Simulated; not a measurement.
Bi2Pd (Urvantsevite):

```
Bi Pd
1.0
    -1.68100    1.68100    6.49150
     1.68100   -1.68100    6.49150
     1.68100    1.68100   -6.49150
Bi Pd
2 1
Cartesian
  0.0000 0.0000 8.2702
  0.0000 0.0000 4.7128
  0.0000 0.0000 0.0000
```

Base run:

- Program: an electronic-structure code
- Functional: LDA
- Potentials or basis: built-in PAW
- Cutoff: 420 eV
- Density cutoff: 1680 eV
- k mesh: 8 × 8 × 8
- Occupations: fermi-dirac, width 0.05 eV
- Spin: spin-orbit coupling, no magnetisation

Its results: band gap on the k mesh none (metal or under the smearing width); pressure -2.7 GPa; largest force 0.401 eV/Å.

Problem. The run is repeated on the same cell with these changes: functional from LDA to PBEsol. What comes out?

Solution. Band gap on the k mesh none (metal or under the smearing width); pressure -0.5 GPa; largest force 0.238 eV/Å.

PBEsol binds less tightly than LDA, so the same cell stands under more pressure.

Caveats: the PAW data sets come from PBE, with cores solved anew for the run's functional, which leaves a small shift of forces and pressure.

Not every run made on this cell is shown here.

Wall times with 3 atoms in the input: PBEsol band structure with spin-orbit coupling, 93 s; LDA band structure with spin-orbit coupling, 1.7 min. They ran on 2 threads of Arm Neoverse V2. Each time covers all that its run computed. The hosts were shared, and the program was a development build.
